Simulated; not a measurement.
# TiS2 (P-3m1): further runs

One crystal, TiS2, is run at these levels: revPBE, revPBE+D4; tasks: band structure, projected density of states.

Program: an electronic-structure code. These are calculated values, not measurements. Logs are shortened: lines on timing, memory, paths and dates and some standing lists are left out, and cuts for length are marked.

### 1 The structure

The structure is trigonal, space group P-3m1 (No. 164). Conventional cell: a = 3.412 Å, b = 3.412 Å, c = 5.695 Å, α = 90.00°, β = 90.00°, γ = 120.00°. Ti (site symmetry -3m) has 6 S at 2.43 Å as nearest neighbours. Around S (site symmetry 3m) lie 3 Ti at 2.43 Å.

### 2 Band structure, revPBE, collinear spin, program default start, total moment locked

input.yaml

```yaml
crystal:
  lattice: { a: 3.412, b: 3.412, c: 5.695, alpha: 90.0, beta: 90.0, gamma: 120.0000000001 }
  atoms:
    - { symbol: Ti, position: [0.0, 0.0, 0.0] }
    - { symbol: S, position: [0.6666666667, 0.3333333333, 0.75] }
    - { symbol: S, position: [0.3333333333, 0.6666666667, 0.25] }
kpoints:
  mp_grid: { grid: [9, 9, 5] }
  band_path:
    path:
      - [0.0, 0.0, 0.0]
      - [0.5, 0.0, 0.0]
      - [0.3333333333, 0.3333333333, 0.0]
      - [0.0, 0.0, 0.0]
      - [0.0, 0.0, 0.5]
      - [0.5, 0.0, 0.5]
      - [0.3333333333, 0.3333333333, 0.5]
      - [0.0, 0.0, 0.5]
    npoints: 12
scf:
  occupations: { method: fermi_dirac, width: 0.15 }
  lower_state_search: "off"
hamiltonian:
  xc: revpbe
  pseudopotentials:
    kind: all_electron
    lapw: { basis_error: 0.001 }
    dirac_shells: { S: ["2p"], Ti: ["2p"] }
magnetization:
  spin_polarized: true
  initial_magnetization: 0.0
  spin_locking: { lock_magnetization: hard }
output:
  forces: true
  stress: true
  eigenvalues: true
```

Potentials or basis: all-electron LAPW, inner shells corrected to Dirac's equation.

Command:

```console
dft run input.yaml --threads 2 --pin off --max-ram 6144MiB --backend cpu --events-out ev --progress --plain --runs-dir out
```

What it wrote:

```text
Warning: RAYON_NUM_THREADS=2 ignored (pool sized by the plan → 2); use --threads N
LAPW: plane waves up to 8.113 Å⁻¹, error target 1.0e-3 eV per atom; small_component_spin mean_spin; S in spheres of 1.087 Å, 14 of its electrons in bands, Dirac shells [2p]; Ti in spheres of 1.344 Å, 12 of its electrons in bands, Dirac shells [2p] (how accurate: hamiltonian.pseudopotentials.lapw.basis_error, Limitations)
band count auto-derived: 25 (N_el = 40.0; filled up to band 20; 24 by the electrons, moments and atoms)
Engine: dft, x86_64-unknown-linux-gnu
Pseudopotentials: kind: all_electron
Pseudopotential: Ti, LAPW, valence charge 12, lapw/all_electron/scalar/gaussian/Ti, Koelling and Harmon's equation with Dirac's for 2p, gaussian nucleus
Pseudopotential: S, LAPW, valence charge 14, lapw/all_electron/scalar/gaussian/S, Koelling and Harmon's equation with Dirac's for 2p, gaussian nucleus
Functional definition: revPBE
  parameter kappa = 1.245
  parameter beta = 0.06672455060314922
  exchange = pbe_x(kappa = kappa, mu = beta*pi^2/3)
  correlation = pbe_c(beta = beta)
Crystal: 3 atoms, lattice volume = 57.417 Å³
Basis set: ecut = 250.77290115539907 eV, 549 PW (Γ), exchange–correlation at level 2
Bands: 25, of which v1, the nominal top of the filled ones, is band 20 counted from 1 (19 counted from 0)
Symmetry: 12 space group operations
Space group: P-3m1 (ITA 164), of the structure as read, at distance tolerance 3.9e-5 Å
k-points: 50 of 405
Non-local potential: Ti, projectors of the file, none
Non-local potential: S, projectors of the file, none
Initial density: superposition of atomic densities (chi_scale 0.1, normalization cell, long waves kept (reshape's long-wave potential 0.09 eV rms))
Initial wavefunctions: plane waves of lowest kinetic energy (no species holds an atomic orbital)
Functional: x = revpbe(κ = 1.245, μ = 0.2195149727645171), c = pbe(β = 0.06672455060314922)
iter 1 solved again at ethr=4.63e-3 eV; its pass at ethr=1.00e-1 eV (dr2=1.85e0 eV) is discarded
SCF iter   1: F=—  HF=-44971.673927 eV  |F-HF|=—  |Δ(HF+E_count)|=         —  Δρ=2.49e-2 (↑2.49e-2 ↓2.49e-2)  dr2=1.85e0  dr2_m=0.00e0  M=0.000 μB ∫|m|=0.000 μB  β_m=0.30  ethr=4.63e-3  ⟨swp⟩=2.0  Hψ=8931  notcnv=0
preconditioner: auto → Resta (q_TF=auto, 2.569 Å⁻¹)  ε∞=6.7  [insulator: Δε(μ)=0.878 eV  Ē_g=8.230 eV  σ=0.150 eV  W_gap=0.90  n_scr=22 (ndim 8)  ℏωp=19.6 eV  f_vac=0.017  D(μ)=0.07/eV (n_scr^D=0)  ε∞_Penn≈6.7]
spin=Collinear: Resta preconditioning applied to the charge; magnetization (m = ρ↑ − ρ↓) channel mixes plain (no charge-response kernel on spin).
SCF iter   2: F=—  HF=-44971.074617 eV  |F-HF|=—  |Δ(HF+E_count)|=   5.99e-1  Δρ=1.28e-2 (↑1.28e-2 ↓1.28e-2)  dr2=1.32e0  dr2_m=0.00e0  M=0.000 μB ∫|m|=0.000 μB  β_m=0.28  ethr=4.63e-3  ⟨swp⟩=2.7  Hψ=3755  notcnv=0
preconditioner: auto → Kerker (q_TF=auto, 2.569 Å⁻¹)  [metal: Δε(μ)=0.060 eV  Ē_g=7.179 eV  σ=0.150 eV  W_gap=0.10  n_scr=22 (ndim 8)  ℏωp=19.6 eV  f_vac=0.020  D(μ)=0.82/eV (n_scr^D=2)]
spin=Collinear: Kerker preconditioning applied to the charge; magnetization (m = ρ↑ − ρ↓) channel mixes plain (no charge-response kernel on spin).
SCF iter   3: F=—  HF=-44970.985184 eV  |F-HF|=—  |Δ(HF+E_count)|=   8.94e-2  Δρ=1.09e-2 (↑1.09e-2 ↓1.09e-2)  dr2=6.08e-1  dr2_m=0.00e0  M=0.000 μB ∫|m|=0.000 μB  β_m=0.64  ethr=3.30e-3  ⟨swp⟩=2.0  Hψ=3390  notcnv=0
SCF iter   4: F=—  HF=-44970.898465 eV  |F-HF|=—  |Δ(HF+E_count)|=   8.67e-2  Δρ=5.12e-3 (↑5.12e-3 ↓5.12e-3)  dr2=2.50e-1  dr2_m=0.00e0  M=0.000 μB ∫|m|=0.000 μB  β_m=0.70  ethr=1.52e-3  ⟨swp⟩=2.9  Hψ=3744  notcnv=0
SCF iter   5: F=—  HF=-44970.872121 eV  |F-HF|=—  |Δ(HF+E_count)|=   2.63e-2  Δρ=3.42e-3 (↑3.42e-3 ↓3.42e-3)  dr2=4.77e-2  dr2_m=0.00e0  M=0.000 μB ∫|m|=0.000 μB  β_m=0.85  ethr=6.25e-4  ⟨swp⟩=2.4  Hψ=3685  notcnv=0
iter 6 solved again at ethr=8.24e-6 eV; its pass at ethr=1.19e-4 eV (dr2=3.29e-3 eV) is discarded
SCF iter   6: F=—  HF=-44970.860791 eV  |F-HF|=—  |Δ(HF+E_count)|=         —  Δρ=9.54e-4 (↑9.54e-4 ↓9.54e-4)  dr2=3.29e-3  dr2_m=0.00e0  M=0.000 μB ∫|m|=0.000 μB  β_m=0.90  ethr=8.24e-6  ⟨swp⟩=2.0  Hψ=6085  notcnv=0
the basis was enlarged: its passes take 763.4 KiB over the memory plan, 2 of 2 planned eigensolver slots
SCF iter   7: F=—  HF=-44970.861784 eV  |F-HF|=—  |Δ(HF+E_count)|=   9.92e-4  Δρ=5.28e-4 (↑5.28e-4 ↓5.28e-4)  dr2=2.34e-3  dr2_m=0.00e0  M=0.000 μB ∫|m|=0.000 μB  β_m=0.95  ethr=8.23e-6  ⟨swp⟩=3.0  Hψ=3726  notcnv=0
SCF iter   8: F=—  HF=-44970.862060 eV  |F-HF|=—  |Δ(HF+E_count)|=   2.77e-4  Δρ=4.45e-4 (↑4.45e-4 ↓4.45e-4)  dr2=1.42e-3  dr2_m=0.00e0  M=0.000 μB ∫|m|=0.000 μB  β_m=0.74  ethr=5.85e-6  ⟨swp⟩=2.1  Hψ=3521  notcnv=0
SCF iter   9: F=—  HF=-44970.861884 eV  |F-HF|=—  |Δ(HF+E_count)|=   1.77e-4  Δρ=1.49e-4 (↑1.49e-4 ↓1.49e-4)  dr2=1.41e-4  dr2_m=0.00e0  M=0.000 μB ∫|m|=0.000 μB  β_m=0.70  ethr=3.55e-6  ⟨swp⟩=2.0  Hψ=3515  notcnv=0
SCF iter  10: F=—  HF=-44970.861866 eV  |F-HF|=—  |Δ(HF+E_count)|=   1.74e-5  Δρ=1.47e-5 (↑1.47e-5 ↓1.47e-5)  dr2=8.15e-7  dr2_m=0.00e0  M=0.000 μB ∫|m|=0.000 μB  β_m=0.85  ethr=3.54e-7  ⟨swp⟩=2.8  Hψ=3579  notcnv=0
SCF iter  11: F=-44970.861868 eV  HF=-44970.861868 eV  |F-HF|=1.88e-7  |Δ(HF+E_count)|=   1.46e-6  Δρ=5.18e-6 (↑5.18e-6 ↓5.18e-6)  dr2=9.27e-8  dr2_m=0.00e0  M=0.000 μB ∫|m|=0.000 μB  ethr=2.04e-9  ⟨swp⟩=3.0  Hψ=3897  notcnv=0
SCF 1 converged in 11 iterations: F = -44970.861868 eV  dr2 = 9.27e-8
NSCF: frozen V_eff on 85 k-points
SCF converged after 11 iterations
Stability checked in part: among states of this total moment the steps that led to this state did not find it unstable. No probe was made; neither looks for a lower state of another moment (fixed_total_moment; see scf.lower_state_search)
Magnetization: 0.0000 μB (20.0000 up, 20.0000 down)
Absolute magnetization: 0.0000 μB (∫|ρ↑−ρ↓|)
Spin contamination: 0.0000 ħ² per cell (⟨S²⟩ above its minimum at these occupations)
Per-site moments (μB) at R_I (Å): [(0.0, 1.3436447765936819), (0.0, 1.086920017804499), (0.0, 1.086920017804499)]
Free energy (F): -44970.861868 eV
Harris-Foulkes:  -44970.861868 eV  (|F-HF|=1.88e-7)
Internal energy: -44970.814505 eV  (E = F + TS)
E sigma→0 (E₀):  -44970.838186 eV
Entropy (-TS):   -0.047363 eV (-15.788 meV/atom)
Fermi energy:    8.522887 (↑ 8.522887, ↓ 8.522887) eV
--- Per-component energies (eV) ---
  E_band       = -2678.413714
  E_kinetic    = 45293.040910
  E_xc         = -2552.195993
  E_electrostatic = -87711.659422  (all electrons and nuclei)
  E_smearing   = -0.047363  (= −TS)
  E_closure    = 0.000000  (closes the sum)
  E_atoms      = -44953.031378  (free atoms, spherical and without spin; not in F)
  Σ components = -44970.861868   (vs F -44970.861868, Δ=0.00e0)
  Basis errors (estimates in eV, not in F): energy 4.8e-4 per atom: plane waves 4.4e-4 (2.4e-4 summed), levels above the bands 4.7e-19, relativity 4.8e-8, radial functions 4.1e-5, core shells 2.1e-7; eigenvalues (radial functions only) 1.8e-6; not estimated: angular momenta, meshes, grids; target (lapw.basis_error) 1.0e-3; muffin-tin radii S 1.087 Å, Ti 1.344 Å
--- Forces (eV/Å), atoms counted from 1 ---
  atom   1  Ti     0.00000000     0.00000000     0.00000000
  atom   2  S      0.00000000     0.00000000     0.06776077
  atom   3  S     -0.00000000    -0.00000000    -0.06776077
  max |Σ_I F_I| component: 9.25e-18 eV/Å
--- Stress (GPa, compression-positive) ---
        2.009997      -0.000000      -0.000000
        0.000000       2.009997      -0.000000
       -0.000000      -0.000000       3.107701
  P = ⅓ Tr σ = 2.3759 GPa (23.759 kbar)
--- Band table (eV; the first three rows and the last of 100) ---
  k-point 0 ↑: bands = ["-196.6672", "-196.6672", "-141.2898", "-141.2898", "-141.2898", "-141.2898", "-141.2827", "-141.2827", "-49.1337", "-25.3087", "-25.2695", "-25.2695", "-5.1702", "-3.4979", "3.2779", "5.8185", "5.8185", "8.5409", "8.6408", "8.6408", "9.1174", "9.1174", "9.5383", "12.0288", "12.0288"]
  k-point 1 ↑: bands = ["-196.6672", "-196.6672", "-141.2898", "-141.2898", "-141.2898", "-141.2898", "-141.2827", "-141.2827", "-49.1337", "-25.3087", "-25.2694", "-25.2694", "-5.0745", "-3.6696", "3.6483", "5.8336", "5.8336", "7.7313", "8.5782", "8.5782", "9.1120", "9.1120", "9.8676", "12.1303", "12.1303"]
  k-point 2 ↑: bands = ["-196.6672", "-196.6672", "-141.2898", "-141.2898", "-141.2898", "-141.2898", "-141.2827", "-141.2827", "-49.1337", "-25.3088", "-25.2694", "-25.2694", "-4.8549", "-4.0041", "4.5171", "5.8590", "5.8590", "6.4830", "8.4818", "8.4818", "9.1018", "9.1018", "10.0873", "12.2954", "12.2954"]
  k-point 49 ↓: bands = ["-196.6672", "-196.6672", "-141.2898", "-141.2898", "-141.2898", "-141.2898", "-141.2827", "-141.2827", "-49.1205", "-25.3570", "-25.3570", "-25.2803", "-3.2988", "-3.2988", "4.2430", "4.2430", "4.7069", "5.6641", "6.3449", "6.3449", "9.7999", "10.1138", "10.1138", "12.1582", "12.1582"]
```

It took 13 s on 2 threads of AMD EPYC 7R43 (Zen 3), shared host; peak memory 0.54 GiB.

Results:

```
Free energy     : -44970.8619 eV
Largest force   : 0.068 eV/Å
Absolute moment : 0.00 μB per cell
```

Forces on the atoms (eV/Å):
```
Ti   0.000  0.000  0.000
S    0.000  0.000  0.068
S    0.000  0.000 -0.068
```

Caveat: the total moment is fixed, so each spin has its own Fermi level.

### 3 Projected density of states, revPBE+D4, spin-orbit coupling, no magnetisation

input.yaml

```yaml
crystal:
  lattice:
    - [3.412, 0.0, 0.0]
    - [-1.706, 2.9548786777, 0.0]
    - [0.0, 0.0, 5.695]
  atoms:
    - { symbol: Ti, position_ang: [0.0, 0.0, 0.0] }
    - { symbol: S, position_ang: [1.7060000002, 0.9849595591, 4.27125] }
    - { symbol: S, position_ang: [-2.0e-10, 1.9699191186, 1.42375] }
kpoints:
  mp_grid: { grid: [7, 7, 4] }
  band_path:
    path:
      - [0.0, 0.0, 0.0]
      - [0.5, 0.0, 0.0]
      - [0.3333333333, 0.3333333333, 0.0]
      - [0.0, 0.0, 0.0]
      - [0.0, 0.0, 0.5]
      - [0.5, 0.0, 0.5]
      - [0.3333333333, 0.3333333333, 0.5]
      - [0.0, 0.0, 0.5]
    npoints: 10
scf:
  occupations: { method: fermi_dirac, width: 0.05 }
hamiltonian:
  xc: revpbe
  dispersion: d4
  pseudopotentials: { kind: all_electron, lapw: { basis_error: 0.001 } }
magnetization:
  noncollinear: true
  spin_orbit: true
output:
  forces: true
  stress: true
  eigenvalues: true
  fatbands: true
  dos: { projected: true, de: 0.1, e_range: [-10, 10] }
  populations: true
basis:
  ecutwfc: 220
```

Potentials or basis: all-electron LAPW, relativistic spinors.

Command:

```console
dft run input.yaml --threads 2 --pin off --max-ram 6144MiB --backend cpu --events-out ev --progress --plain --runs-dir out
```

Wall time 62 s (2 threads of AMD EPYC 7R43 (Zen 3), shared host); peak memory 0.58 GiB.

It converged, with:

- Free energy: -44972.5606 eV
- Pressure: -2.9 GPa
- Largest force: 0.113 eV/Å
- Band gap along the path: none (metal or under the smearing width)
- Loewdin charges: Ti +0.83; S -0.34 e

Forces in eV/Å, atoms in the order of the input:
```
Ti   0.000  0.000  0.000
S    0.000  0.000  0.113
S    0.000  0.000 -0.113
```

Stress tensor (GPa, compression positive):
```
-3.08  0.00  0.00
 0.00 -3.08  0.00
 0.00  0.00 -2.51
```

Levels at the corners of the path, in eV from the Fermi level:
```csv
point,band 37,band 38,band 39,band 40,band 41,band 42,band 43,band 44
Γ,0.04,0.04,0.08,0.08,0.49,0.49,0.49,0.49
M,-2.65,-2.65,-1.60,-1.60,0.21,0.21,1.51,1.51
K,-2.65,-2.65,-2.35,-2.35,1.15,1.15,1.76,1.76
Γ,0.04,0.04,0.08,0.08,0.49,0.49,0.49,0.49
A,-0.17,-0.17,-0.09,-0.09,0.47,0.47,0.47,0.47
L,-1.31,-1.31,-1.24,-1.24,-0.04,-0.04,1.51,1.51
H,-2.22,-2.22,-2.22,-2.22,1.17,1.17,1.45,1.45
A,-0.17,-0.17,-0.09,-0.09,0.47,0.47,0.47,0.47
```

States per cell in windows of 0.5 eV (zero at the Fermi level; states under -8 eV left out):
```
from (eV)  total  Ti1 3d j=2.5  S2 3p j=1.5  S3 3p j=1.5  Ti1 3d j=1.5  S2 3p j=0.5  S3 3p j=0.5
     -8.0   0.00          0.00         0.00         0.00          0.00         0.00         0.00
     -7.5   0.00          0.00         0.00         0.00          0.00         0.00         0.00
     -7.0   0.00          0.00         0.00         0.00          0.00         0.00         0.00
     -6.5   0.00          0.00         0.00         0.00          0.00         0.00         0.00
     -6.0   0.00          0.00         0.00         0.00          0.00         0.00         0.00
     -5.5   0.27          0.03         0.06         0.06          0.02         0.03         0.03
     -5.0   1.18          0.12         0.28         0.28          0.08         0.15         0.15
     -4.5   1.50          0.14         0.39         0.39          0.09         0.20         0.20
     -4.0   0.91          0.10         0.22         0.22          0.07         0.11         0.11
     -3.5   1.26          0.19         0.28         0.28          0.12         0.16         0.16
     -3.0   2.51          0.46         0.56         0.56          0.33         0.26         0.26
     -2.5   1.42          0.16         0.36         0.36          0.11         0.19         0.19
     -2.0   1.51          0.13         0.41         0.41          0.09         0.21         0.21
     -1.5   0.91          0.07         0.26         0.26          0.05         0.12         0.12
     -1.0   0.42          0.04         0.12         0.12          0.03         0.05         0.05
     -0.5   0.12          0.01         0.04         0.04          0.00         0.01         0.01
      0.0   0.64          0.30         0.03         0.03          0.21         0.02         0.02
      0.5   1.38          0.67         0.07         0.07          0.46         0.03         0.03
      1.0   1.87          0.87         0.12         0.12          0.62         0.06         0.06
      1.5   2.11          1.06         0.12         0.12          0.66         0.05         0.05
      2.0   0.00          0.00         0.00         0.00          0.00         0.00         0.00
      2.5   0.83          0.30         0.09         0.09          0.19         0.04         0.04
      3.0   1.15          0.40         0.13         0.13          0.25         0.08         0.08
      3.5   0.02          0.01         0.00         0.00          0.00         0.00         0.00
      4.0   0.00          0.00         0.00         0.00          0.00         0.00         0.00
      4.5   0.00          0.00         0.00         0.00          0.00         0.00         0.00
      5.0   0.00          0.00         0.00         0.00          0.00         0.00         0.00
      5.5   0.00          0.00         0.00         0.00          0.00         0.00         0.00
      6.0   0.00          0.00         0.00         0.00          0.00         0.00         0.00
      6.5   0.00          0.00         0.00         0.00          0.00         0.00         0.00
      7.0   0.00          0.00         0.00         0.00          0.00         0.00         0.00
      7.5   0.00          0.00         0.00         0.00          0.00         0.00         0.00
```

Caveat: the k mesh is thin for a metal, which can move the energy by tens of meV per atom; pairwise dispersion overbinds metals, which lowers pressure and volume.
